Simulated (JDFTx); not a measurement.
SiOs: equation of state with PBE

SiOs:

```
Os Si
1.0
     2.93779    0.00000    0.00000
     0.00000    2.93779    0.00000
     0.00000    0.00000    2.93779
Os Si
1 1
Direct
  0.00000 0.00000 0.00000
  0.50000 0.50000 0.50000
```

The cell comes from a database or a generator and needn't be the stable form of this composition.

```
Program                                 : JDFTx 1.7.0 (patched build)
Task                                    : equation of state
Functional                              : PBE
Potentials or basis                     : PseudoDojo-SR-PBE-0.5-standard
Cutoff                                  : 1007 eV
Density cutoff                          : 4027 eV
k mesh                                  : 9 × 9 × 9
Occupations                             : fermi-dirac, width 0.05 eV
Spin                                    : no spin polarisation
Density cutoff over wavefunction cutoff : 4
Max SCF steps                           : 100
SCF threshold on the energy             : 1e-08 Ha
Solver of the electrons                 : scf
```

| Item | Value |
| --- | --- |
| Equilibrium volume | 12.94 Å³/atom |
| Bulk modulus | 287 GPa |
| Pressure derivative of the bulk modulus | 5.0 |

Energy against volume, from the lowest point:
| volume (Å³/atom) | energy (meV/atom) |
| --- | --- |
| 11.917 | 85.92 |
| 12.170 | 46.74 |
| 12.424 | 20.23 |
| 12.677 | 5.06 |
| 12.931 | 0.00 |
| 13.185 | 3.90 |
| 13.438 | 15.73 |

The run has no spin-orbit coupling, so splittings on Os are missing.
